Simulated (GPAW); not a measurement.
Write an ASE script for GPAW 26.7.0 that does the following.

* Task: equation of state
* Functional: rSCAN
* Dispersion: D3(BJ)
* Potentials or basis: GPAW PAW data sets (gpaw-data 1.2.1)
* Cutoff: 600 eV
* Basis: pw
* k mesh: 8 × 8 × 8
* Occupations: fermi-dirac, width 0.05 eV
* Spin: no spin polarisation
* Maxiter: 150
* Eos scales: [0.94, 0.96, 0.98, 1.0, 1.02, 1.04, 1.06]

Ca:

```
Ca
1.0
     0.00000    2.79420    2.79420
     2.79420    0.00000    2.79420
     2.79420    2.79420    0.00000
Ca
1
Direct
  0.00000 0.00000 0.00000
```

One way to write it, as run:

run.py

```python
from ase import Atoms
from ase.calculators.mixing import SumCalculator
from ase.eos import EquationOfState
from ase.io import Trajectory
from ase.units import GPa
from dftd3.ase import DFTD3
from gpaw import GPAW, PW

atoms = Atoms(['Ca'],
              cell=[[0.0, 2.7942, 2.7942],
                    [2.7942, 0.0, 2.7942],
                    [2.7942, 2.7942, 0.0]],
              scaled_positions=[[0.0, 0.0, 0.0]],
              pbc=True)

traj = Trajectory('eos.traj', 'w')
volumes, energies = [], []
for x in [0.94, 0.96, 0.98, 1.0, 1.02, 1.04, 1.06]:
    a = atoms.copy()
    a.set_cell(atoms.cell * x**(1 / 3), scale_atoms=True)
    calc = GPAW(mode=PW(600),
                xc='MGGA_X_RSCAN+MGGA_C_RSCAN',
                kpts={'size': (8, 8, 8), 'gamma': True},
                occupations={'name': 'fermi-dirac', 'width': 0.05},
                nbands=12,
                convergence={'density': 1e-05, 'energy': 1e-05},
                maxiter=150,
                txt=f'eos-{x:.2f}.txt')
    a.calc = SumCalculator([calc, DFTD3(method='rscan', damping='d3bj')])
    energies.append(a.get_potential_energy())
    volumes.append(a.get_volume())
    p = -a.get_stress()[:3].mean() / GPa
    calc.write(f'eos-{x:.2f}.gpw')
    traj.write(a)
    print(f'{x:.2f} {volumes[-1]:10.4f} A^3 {energies[-1]:14.6f} eV {p:9.3f} GPa', flush=True)

v0, e0, B = EquationOfState(volumes, energies, eos='birchmurnaghan').fit()
print(f'V0 = {v0:.4f} A^3, E0 = {e0:.6f} eV, B0 = {B / GPa:.2f} GPa')
```

Potentials or basis: GPAW PAW data sets (gpaw-data 1.2.1), pw.

Command:

```bash
$ OMP_NUM_THREADS=1 python run.py
```

It gave:

- Equilibrium volume: 42.10 Å³/atom (rough: see the caveat)
- Bulk modulus: 17.6 GPa (rough)

Caveat: the PAW data sets were made with another functional, which shifts forces and pressure a little.

It took 4.9 min on 1 thread of Arm Neoverse V1 (shared host), peak memory 0.48 GiB.
